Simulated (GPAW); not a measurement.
Crystal: TiCo.

```
Co Ti
1.0
     2.98611    0.00000    0.00000
     0.00000    2.98611    0.00000
     0.00000    0.00000    2.98611
Co Ti
1 1
Direct
  0.50000 0.50000 0.50000
  0.00000 0.00000 0.00000
```

The cell comes from a database or a generator and needn't be the stable form of this composition.

```yaml
Program: GPAW 26.7.0
Task: relaxation of cell and atoms
Functional: PBEsol
Dispersion: D3(BJ)+ATM
Potentials_or_basis: PAW data sets generated in the run's folder for this functional
Cutoff: 600 eV
Basis: pw
k_mesh: 9 × 9 × 9
Occupations: fermi-dirac, width 0.05 eV
Spin: collinear spin, ferromagnetic start
Starting_moments: "[2.0, 1.0] μB"
```

At the start: pressure -13.5 GPa; volume 13.31 Å³/atom.

Task: Where does the relaxation end?

Result: Over 4 steps the energy falls by 38.0 meV/atom and the volume is 12.32 Å³/atom (-7.5 %); space group Pm-3m (No. 221, to 0.05 Å); moment 0.56 μB per cell.

The path:
```
step  energy change (eV)  largest force (eV/Å)  pressure (GPa)  volume (Å³)
   1              0.0000                0.0000          -13.47        26.63
   2             -0.0419                0.0000           -9.85        26.00
   3             -0.0743                0.0000            1.26        24.48
   4             -0.0761                0.0000           -0.09        24.64
```

Final structure:
```
Co Ti
1.0
     2.90998    0.00000    0.00000
     0.00000    2.90998    0.00000
     0.00000    0.00000    2.90998
Co Ti
1 1
Direct
  0.50000 0.50000 0.50000
  0.00000 0.00000 0.00000
```

Caveat: each step starts from the last one's moments, so a moment once lost doesn't come back; the real-space grid changes only in steps as the cell moves; pairwise dispersion overbinds metals, which lowers pressure and volume.

Time and hardware: the GPAW run behind this (2 atoms in its input) took 6.8 min on one thread of Intel Xeon at 2.5 GHz (Skylake/Cascade Lake). The host was shared with other jobs, which can slow a run.
